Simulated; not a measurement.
Fe2B:

```
Fe B
1.0
    -2.54950    2.54950    2.12000
     2.54950   -2.54950    2.12000
     2.54950    2.54950   -2.12000
Fe B
4 2
Direct
  0.66700 0.83300 0.50000
  0.83300 0.33300 0.16600
  0.33300 0.16700 0.50000
  0.16700 0.66700 0.83400
  0.25000 0.25000 0.00000
  0.75000 0.75000 0.00000
```

| Quantity | Value |
| --- | --- |
| Program | unnamed code |
| Task | single point |
| Functional | PBE |
| Potentials or basis | built-in PAW |
| Cutoff | 420 eV (not typed: the program's choice for these potentials) |
| k mesh | 8 × 8 × 8 |
| Occupations | fermi-dirac, width 0.05 eV |
| Spin | collinear spin, ferromagnetic start |
| Starting moments | [3.0, 3.0, 3.0, 3.0, 0.0, 0.0] μB |

On this cell: pressure -4.9 GPa; largest force 0.008 eV/Å; net moment 7.54 μB per cell; site moments Fe +1.93; B -0.12 μB; band gap on the k mesh none (metal or under the smearing width).

The same run follows on a disturbed copy (atoms moved at random, drawn with an rms of 0.05 Å):

```
Fe B
1.0
    -2.54950    2.54950    2.12000
     2.54950   -2.54950    2.12000
     2.54950    2.54950   -2.12000
Fe B
4 2
Direct
  0.65463 0.82625 0.49209
  0.83205 0.32748 0.17054
  0.32253 0.16353 0.50012
  0.17677 0.68931 0.84584
  0.25278 0.25404 0.99429
  0.75019 0.75044 0.99889
```

Question: What does the disturbed cell give?

Answer: The energy (extrapolated to zero smearing) moves by +10.5 meV/atom; pressure -4.3 GPa; largest force 1.019 eV/Å; net moment 7.52 μB per cell; site moments Fe +1.94, +1.96, +1.90, +1.87; B -0.12 μB; band gap on the k mesh none (metal or under the smearing width).

Forces on the atoms (eV/Å):
```
Fe   0.256  0.301  0.171
Fe   0.194 -0.202  0.497
Fe  -0.106  0.062  0.380
Fe  -0.658 -0.059 -0.776
B    0.331 -0.060 -0.090
B   -0.018 -0.042 -0.181
```

Stress tensor (GPa, compression positive):
```
-4.57 -0.13  0.63
-0.13 -5.84  0.53
 0.63  0.53 -2.35
```

Of two timed runs behind this (PBE single point; inputs of 6 atoms), the shorter needed 13 s of wall time and the longer 1.7 min, on 2 threads of Arm Neoverse V2. Launch command: `dft run input.yaml --threads 2 --pin off --max-ram 5120MiB --backend cpu --events-out ev --progress --plain --runs-dir out`. The hosts were shared, so the times are rough. The program was a development build.
